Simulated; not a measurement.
Starting structure of a cell relaxation (symmetry kept):

```cif
data_structure
_symmetry_space_group_name_H-M 'P6_3/mmc'
_symmetry_Int_Tables_number 194
_cell_length_a 3.0713
_cell_length_b 3.0713
_cell_length_c 18.6135
_cell_angle_alpha 90.000
_cell_angle_beta 90.000
_cell_angle_gamma 120.000
_cell_volume 152.05
loop_
_atom_site_label
_atom_site_type_symbol
_atom_site_symmetry_multiplicity
_atom_site_Wyckoff_symbol
_atom_site_fract_x
_atom_site_fract_y
_atom_site_fract_z
_atom_site_occupancy
Ti1 Ti 2 a 0.00000 0.00000 0.00000 1
Ti2 Ti 4 f 0.33333 0.66667 0.12709 1
Al1 Al 2 b 0.00000 0.00000 0.25000 1
C1 C 4 f 0.33333 0.66667 0.56932 1
```

All numbers below come from DFT r2SCAN, scalar-relativistic, plane waves, PAW.

Cutoff 500 eV; k points 12×12×2 on the computed 12-atom cell (Γ-centred); Gaussian smearing, width 0.10 eV; no spin polarisation.

Task: What does it relax to?

Result: The volume decreases by 0.01 Å³/atom to 12.67 Å³/atom, and the energy changes by under 0.1 meV/atom. Final structure:
```xyz
12
Lattice="3.0691 0.0000 0.0000 -1.5345 2.6579 0.0000 0.0000 0.0000 18.6317" Properties=species:S:1:pos:R:3 pbc="T T T"
Ti    0.0000    0.0000    0.0000
Ti    0.0000    0.0000    9.3158
Ti    0.0000    1.7719    2.3680
Ti    1.5345    0.8860   11.6839
Ti    0.0000    1.7719    6.9478
Ti    1.5345    0.8860   16.2637
Al    0.0000    0.0000    4.6579
Al    0.0000    0.0000   13.9738
C     0.0000    1.7719   10.6093
C     1.5345    0.8860    1.2935
C     0.0000    1.7719   17.3382
C     1.5345    0.8860    8.0224
```

Timing: a run of the r2SCAN cell relaxation behind this (12 atoms in its input) took 79 s on 2 threads of virtual AMD Turin (Zen 5), with a peak memory of 1 GiB. Launch command: `dft run input.yaml --threads 2 --pin off --max-ram 5120MiB --backend cpu --events-out ev --progress --plain --runs-dir out`. The host was shared with other jobs. The program was a development build.
